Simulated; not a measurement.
## Property card for CdCu2GeSe4

All numbers below come from DFT r2SCAN, scalar-relativistic, plane waves, PAW.

Settings: cutoff 500 eV, Γ-centred mesh 10×10×10 on the computed 8-atom cell, Gaussian smearing of 0.01 eV; no spin polarisation.

The structure is relaxed at this level of theory with its symmetry kept. Whether it is the stable form of this composition wasn't checked.

```cif
data_structure
_symmetry_space_group_name_H-M 'I-42m'
_symmetry_Int_Tables_number 121
_cell_length_a 5.7742
_cell_length_b 5.7742
_cell_length_c 11.0820
_cell_angle_alpha 90.000
_cell_angle_beta 90.000
_cell_angle_gamma 90.000
_cell_volume 369.49
loop_
_atom_site_label
_atom_site_type_symbol
_atom_site_symmetry_multiplicity
_atom_site_Wyckoff_symbol
_atom_site_fract_x
_atom_site_fract_y
_atom_site_fract_z
_atom_site_occupancy
Cd1 Cd 2 a 0.00000 0.00000 0.00000 1
Cu1 Cu 4 d 0.50000 0.00000 0.25000 1
Ge1 Ge 2 b 0.50000 0.50000 0.00000 1
Se1 Se 8 i 0.26937 0.26937 0.13528 1
```

```json
{
 "Space group": "I-42m (No. 121)",
 "Volume per atom": "23.09 Å³",
 "Formation energy from the elements' standard states (uncorrected)": "-0.418 eV/atom",
 "Generalised Kohn–Sham band gap": "0.16 eV",
 "Löwdin character of the top 1 eV of the valence band": "Cu 3d 52 %, Se 4p 41 %",
 "Löwdin character of the lowest 1 eV of the conduction band": "Se 4p 50 %, Ge 4s 24 %, unprojected 6 %",
 "Bader charges (e)": "Cd (1 in the cell) 0.81, Cu (2 in the cell) 0.42, Ge (1 in the cell) 0.97, Se (4 in the cell) -0.65"
}
```

A ferromagnetic start lost its moments in a first run, so spin was left out; other magnetic orders weren't tried.

Cost: 1 run of about 20 core-minutes, on Intel Xeon Platinum 8488C (Sapphire Rapids) (shared hosts).